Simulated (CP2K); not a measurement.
NiI2:

```
I Ni
1.0
     6.91967    0.00000    0.00000
     5.82514    3.73492    0.00000
     5.82514    1.70708    3.32198
I Ni
2 1
Direct
  0.75000 0.75000 0.75000
  0.25000 0.25000 0.25000
  0.00000 0.00000 0.00000
```

Program: CP2K 2026.2. Alike in all runs: spin collinear, ferromagnetic start; cell as given; k mesh 8 × 8 × 8.

Order these runs on this cell by their pressure, lowest first.
A. level PBEsol; potentials or basis POTENTIAL_UZH I GTH-PBE-q7; GTH_POTENTIALS Ni GTH-PBE-q18; TZVP-MOLOPT-PBE-GTH, TZVP-MOLOPT-SR-GTH basis; smearing fermi-dirac 0.05 eV; NGRIDS 4; points a segment of the path (NPOINTS) 6; bands added on the path 6
B. level PBE; potentials or basis POTENTIAL_UZH I GTH-PBE-q7; GTH_POTENTIALS Ni GTH-PBE-q18; TZVP-MOLOPT-PBE-GTH, TZVP-MOLOPT-SR-GTH basis; smearing fermi-dirac 0.05 eV; NGRIDS 4
C. level LDA; potentials or basis GTH_POTENTIALS I GTH-PADE-q7, Ni GTH-PADE-q18; TZVP-MOLOPT-PBE-GTH, TZVP-MOLOPT-SR-GTH basis; smearing fermi-dirac 0.01 eV; NGRIDS 5; points a segment of the path (NPOINTS) 6; bands added on the path 4

C (-4.4 GPa), A (-2.1 GPa), B (0.9 GPa).

Caveats: the basis of atomic orbitals isn't converged, which shifts pressures, moduli and gaps; the potentials were made for another functional, which shifts forces and pressure (some runs).

Wall time of the runs with 3 atoms in the input: LDA band structure, 2.8 min on one thread of Intel Xeon 6975P-C (Granite Rapids); PBE single point, 5.1 min on one thread of Arm Neoverse V2; PBEsol band structure, 8.6 min on one thread of Intel Xeon Platinum 8259CL (Skylake/Cascade Lake). This isn't a like-for-like benchmark. The hosts were shared, so the times are rough.
